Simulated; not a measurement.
The system is SnPt3.

```
Pt Sn
1.0
     4.00000    0.00000    0.00000
     0.00000    4.00000    0.00000
     0.00000    0.00000    4.00000
Pt Sn
3 1
Direct
  0.50000 0.50000 0.00000
  0.50000 0.00000 0.50000
  0.00000 0.50000 0.50000
  0.00000 0.00000 0.00000
```

Base run:

- Program: an electronic-structure code
- Functional: r2SCAN
- Potentials or basis: all-electron LAPW, scalar-relativistic
- Cutoff: 239 eV
- Density cutoff: 957 eV
- Basis error allowed: 0.002 eV/atom
- k mesh: 7 × 7 × 7
- Occupations: fermi-dirac, width 0.05 eV
- Spin: no spin polarisation

Its results: pressure 4.4 GPa.

The run is repeated on the same cell with these changes: functional from r2SCAN to LDA. What comes out?

Pressure -3.6 GPa.

Not every run made on this cell is shown here.

Of two timed runs behind this, the shorter needed 33 s of wall time and the longer 34 s, on 2 threads of Intel Xeon Platinum 8259CL (Skylake/Cascade Lake). Shared hosts; development build.
